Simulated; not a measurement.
An inverse problem

Cell vectors (Å):

```
 2.5009  0.0000  0.0000
-1.2505  2.1659  0.0000
 0.0000  0.0000  6.8721
```

| atom | a | b | c |
| --- | --- | --- | --- |
| X | 0.3333 | 0.6667 | 0.2500 |
| X | 0.6667 | 0.3333 | 0.7500 |
| N | 0.3333 | 0.6667 | 0.7500 |
| N | 0.6667 | 0.3333 | 0.2500 |

All numbers below come from r²SCAN, all-electron LAPW, scalar-relativistic. k mesh 10×10×4, fixed occupations.

Harmonic phonons of a crystal by Kohn-Sham DFT at the given cell, standard atomic masses, acoustic sum rule imposed; negative wavenumbers are unstable modes.

```tsv
point	q a (r.l.u.)	q b (r.l.u.)	q c (r.l.u.)	branch	phonon wavenumber (cm⁻¹)
Gamma	0	0	0	4	40.4
Gamma	0	0	0	6	94.2
Gamma	0	0	0	7	773
Gamma	0	0	0	8	822.9
Gamma	0	0	0	9	1370
Gamma	0	0	0	11	1370
```

Q: All X atoms are one element. Which one was computed?

A: B; the crystal is BN (P6_3/mmc).

Limits of these numbers: no dispersion correction, so the spacing and stiffness between layers or molecules are poor; zone-boundary modes aren't tested; no LO-TO term at the zone centre.

Run time: the r2SCAN phonon run behind this needed 3.7 min of wall time on one thread of Arm Neoverse V2, with a peak memory of 0.84 GiB. Command: `dft run input.yaml --threads 1 --pin off --max-ram 3072MiB --backend cpu --events-out ev --progress --plain --runs-dir out`. The host was shared, and the program was a development build.
